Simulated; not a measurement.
Crystal: Al2O3.

```xyz
10
Lattice="4.8356 -2.7522 0.0000 4.8356 2.7522 0.0000 0.0000 0.0000 4.9245" Properties=species:S:1:pos:R:3 pbc="T T T"
Al    1.6262    0.8834    4.5885
Al    8.0449    0.8834    4.5885
Al    1.6262   -0.8834    2.1263
Al    8.0449   -0.8834    2.1263
O     4.8356    1.5462    2.4088
O     2.1384    0.6608    2.8933
O     7.5327    0.6608    2.8933
O     2.1384   -0.6608    0.4310
O     7.5327   -0.6608    0.4310
O     4.8356   -1.5462    4.8711
```

Measurements of this composition are mostly on another form, of space group No. 167.

Program: an electronic-structure code. Alike in all runs: potentials or basis built-in PAW; no spin polarisation; cell as given; smearing fermi-dirac 0.05 eV. Hardware: 4 threads of Arm Neoverse V1 (shared host).

**Question.** Order these runs on this cell by their wall time, lowest first.
A. task band structure; level RPBE; k mesh 6 × 6 × 6; cutoff (eV) 420; points for each segment of the path 10; mesh quality not flagged
B. task single point; level PBE; k mesh 6 × 6 × 6; cutoff (eV) 300; mesh quality not flagged
C. task single point; level PBE; k mesh 3 × 3 × 3; cutoff (eV) 420; mesh quality coarse

**Answer.** C (1.1 s), B (3.2 s), A (22 s).

Caveats: some runs use coarse meshes; the cutoff lies under the one recommended for these potentials (some runs).
